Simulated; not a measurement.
# CdTe: the cost of one run

Method: DFT PBEsol, scalar-relativistic, plane waves, PAW.

The COD entry's cell or inner coordinates are ideal or old and differ from later refinements, so a difference from it is no clean test against experiment.

1 further run of the same task is left out (set aside as unsound or not needed).

**1. The structure to begin with**

The structure is cubic, space group F-43m (No. 216). Conventional cell: a = 6.410 Å, b = 6.410 Å, c = 6.410 Å, α = 90.00°, β = 90.00°, γ = 90.00°. Cd (site symmetry -43m) has 4 Te at 2.78 Å as nearest neighbours. Around Te (site symmetry -43m) lie 4 Cd at 2.78 Å.

Structure file:

```
CELL_PARAMETERS angstrom
0.00000 3.20500 3.20500
3.20500 0.00000 3.20500
3.20500 3.20500 0.00000
ATOMIC_POSITIONS crystal
Cd 0.00000 0.00000 0.00000
Te 0.75000 0.75000 0.75000
```

The structure comes from the Crystallography Open Database.

**2. One atom moved**

What differs from the listed cell: atom 1 (Cd) moved by 0.09 Å.

File input.yaml:

```yaml
crystal:
  lattice:
    - [0.0, 3.205, 3.205]
    - [3.205, 0.0, 3.205]
    - [3.205, 3.205, 0.0]
  atoms:
    - { symbol: Cd, position: [-0.0140405616, 0.0140405616, 0.0140405616] }
    - { symbol: Te, position: [0.75, 0.75, 0.75] }
basis:
  ecutwfc: 420
kpoints:
  mp_grid: { grid: [8, 8, 8] }
hamiltonian:
  xc: pbesol
scf:
  occupations: { method: gaussian, width: 0.02 }
output:
  forces: true
  stress: true
  eigenvalues: true
```

Launch:

```
dft run input.yaml --threads 1 --pin off --max-ram 1331MiB --backend cpu --events-out ev --progress --plain --runs-dir out
```

Q: Estimate wall time and peak memory on 1 thread of an x86-64 CPU, shared host.

About 24 s, with a peak of 0.46 GiB.
